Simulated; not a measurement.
# ⁷⁵As NMR of the central transition in Ca2AsI

Cell: a COD entry, whose atoms a relaxation with PBE at fixed cell left in place.

```cif
data_structure
_symmetry_space_group_name_H-M 'P 1'
_symmetry_Int_Tables_number 1
_cell_length_a 7.8517
_cell_length_b 7.8517
_cell_length_c 7.8517
_cell_angle_alpha 32.521
_cell_angle_beta 32.521
_cell_angle_gamma 32.521
_cell_volume 124.40
loop_
_atom_site_label
_atom_site_type_symbol
_atom_site_fract_x
_atom_site_fract_y
_atom_site_fract_z
_atom_site_occupancy
Ca1 Ca 0.23130 0.23130 0.23130 1
Ca2 Ca 0.76870 0.76870 0.76870 1
As3 As 0.50000 0.50000 0.50000 1
I4 I 0.00000 0.00000 0.00000 1
```

Atom numbers follow the list; atoms alike are taken as one site, whose name carries the number of the first.

Method: Kohn–Sham DFT, PBE, plane waves and PAW, scalar-relativistic, 420 eV cutoff, Γ-centred 7×7×7 k-points, Fermi–Dirac smearing 0.02 eV.

⁷⁵As has I = 3/2 and Q = 311.0 mb (Pyykkö 2018); at 18.8 T its Larmor frequency is ν₀ = 137.5 MHz. Only the quadrupole interaction is simulated: positions count from each site's isotropic chemical shift, and shift anisotropy, dipolar and J coupling are left out.

Question: What does the ⁷⁵As spectrum (static powder) show for each site?

Answer: 

```csv
site,first shell,C_Q (MHz),η,P_Q (MHz),δ_QIS (ppm),breadth (kHz)
As,6 Ca at 2.92 Å,17.1,0.00,17.1,-387,277
```

δ_QIS = −(ν_Q²/30ν₀²)[I(I+1) − 3/4](1 + η²/3) × 10⁶ ppm with ν_Q = 3|C_Q|/[2I(2I−1)]; it falls as 1/B₀² in ppm, and the breadth as 1/B₀ in kHz.

An axis of threefold or higher order runs through As, so V_zz lies along it and η is zero.

The relaxation (2 steps) took 25 s of wall time (25 s of CPU time) and 0.56 GiB at its peak, on 1 thread of Intel Xeon Processor @ 2.70GHz (x86_64; 62 cores open to the job, memory cap 3.0 GiB, no GPU), a shared host with a load of 0.8 a core.
